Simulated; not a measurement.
AlRh: distorted cells

Method: DFT PBE, scalar-relativistic, plane waves, PAW.

Plane waves to 420 eV, a k mesh through Γ of 12×12×12 on the computed 2-atom cell and Gaussian smearing (0.10 eV); no spin polarisation.

Reference cell:

```
CELL_PARAMETERS angstrom
2.97732 0.00000 0.00000
0.00000 2.97732 0.00000
0.00000 0.00000 2.97732
ATOMIC_POSITIONS crystal
Al 0.00000 0.00000 0.00000
Rh 0.50000 0.50000 0.50000
```

Each variant moves atoms of this cell by the vectors given, if any (Å), and then applies a symmetric strain (tensor components, Cartesian axes). The reference cell isn't relaxed at this level. Energies are per atom at zero smearing, counted from the lowest variant. Pressure is positive in compression.

1. no strain; moves: Al1 (-0.024, 0.021, 0.032)
2. strain (xx yy zz yz xz xy, %) -3.88 -3.88 5.12 0.00 0.00 0.00
3. strain (xx yy zz yz xz xy, %) 6.88 4.47 3.29 1.84 -0.94 -0.65; moves: Al1 (-0.083, -0.123, -0.020); Rh2 (0.083, 0.123, 0.020)
4. no strain; moves: Al1 (-0.015, 0.052, 0.072)
5. no strain; moves: Al1 (-0.032, -0.009, 0.030)

```json
{"variant": "1", "ΔE (meV/atom)": "0.0", "P (GPa)": "5.11", "largest force (eV/Å)": "0.30", "gap on mesh (eV)": "0", "space group": "P1"}
{"variant": "2", "ΔE (meV/atom)": "42.7", "P (GPa)": "12.78", "largest force (eV/Å)": "0.00", "gap on mesh (eV)": "0", "space group": "P4/mmm"}
{"variant": "3", "ΔE (meV/atom)": "?", "P (GPa)": "?", "largest force (eV/Å)": "?", "gap on mesh (eV)": "?", "space group": "?"}
{"variant": "4", "ΔE (meV/atom)": "10.1", "P (GPa)": "5.57", "largest force (eV/Å)": "0.60", "gap on mesh (eV)": "0", "space group": "P1"}
{"variant": "5", "ΔE (meV/atom)": "0.0", "P (GPa)": "5.11", "largest force (eV/Å)": "0.30", "gap on mesh (eV)": "0", "space group": "P1"}
```

Q: Give the withheld rows.

A:
| variant | ΔE (meV/atom) | P (GPa) | largest force (eV/Å) | gap on mesh (eV) | space group |
| --- | --- | --- | --- | --- | --- |
| 3 | 192.6 | -12.32 | 1.28 | 0 | P1 |

Timing: 5 timed runs behind this (PBE single point; inputs of 2 atoms) took 2.4 to 16 s of wall time each (median 16 s), on one thread (processor not recorded). Launch command: `dft run input.yaml --threads 1 --pin off --max-ram 1331MiB --backend cpu --events-out ev --progress --plain --runs-dir out`. The program was a development build.
